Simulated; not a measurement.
## Stress against strain in CuI

```yaml
crystal:
  lattice:
    - [3.73317, -3.71109, 0.00000]
    - [3.73317, 3.71109, 0.00000]
    - [0.00000, 0.00000, 4.30700]
  atoms:
    - { symbol: Cu, position: [0.42044, 0.57956, 0.75000] }
    - { symbol: Cu, position: [0.57956, 0.42044, 0.25000] }
    - { symbol: I, position: [0.77004, 0.22996, 0.75000] }
    - { symbol: I, position: [0.22996, 0.77004, 0.25000] }
```

Atom numbers follow the list: Cu1, Cu2, I3, I4.

Structure from Materials Project entry mp-1007922 (possibly hypothetical), not relaxed further.

No spin–orbit coupling, which matters for the heavy atoms here.

The calculation used DFT, PBE, all-electron LAPW, scalar-relativistic.

Numerical set-up: a Γ-centred 5×5×6 k mesh, Fermi–Dirac smearing of 0.02 eV, basis error target 0.5 meV/atom, no spin polarisation.

The strain is applied along the Cartesian axes of the cell as listed (the other components stay zero). Fractional coordinates are held (clamped ions).

σ is the change of stress from the unstrained cell, whose pressure is 1.35 GPa (positive in compression); in σ tension is positive, so slopes are stress–strain coefficients at that pressure.

Only quantities that a quadratic follows smoothly over the whole series are listed; rougher ones are left out.

```tsv
εxx = εyy	σzz (GPa)	σxx (GPa)
-0.0300	-2.20	-0.48
-0.0100	-0.67	-0.14
0.0000	0.00	0.00
0.0100	0.62	0.12
0.0200	1.19	0.23
0.0300	1.71	0.33
```

Task: Fit the series and read off the stiffness at zero strain.

Result: Least-squares fits y = p0 + p1 x + p2 x² to the rows give σzz (GPa): p1 = 65.1, p2 = -270; σxx (GPa): p1 = 13.4, p2 = -82. So C13 + C23 = 65 GPa and C11 + C12 = 13 GPa, for these axes.

Task: One run, at εxx = εyy = -0.0200, is withheld. Predict its row.

Result: The fits give -1.41, -0.30; the run gave -1.41, -0.30.

Time and hardware: 7 timed runs behind this (inputs of 4 atoms) needed 97 s to 2.3 min of wall time each (median 1.8 min), on one thread of Arm Neoverse V2 or Intel Xeon Platinum 8375C (Ice Lake), where recorded. Some hosts were shared with other jobs. The program was a development build.
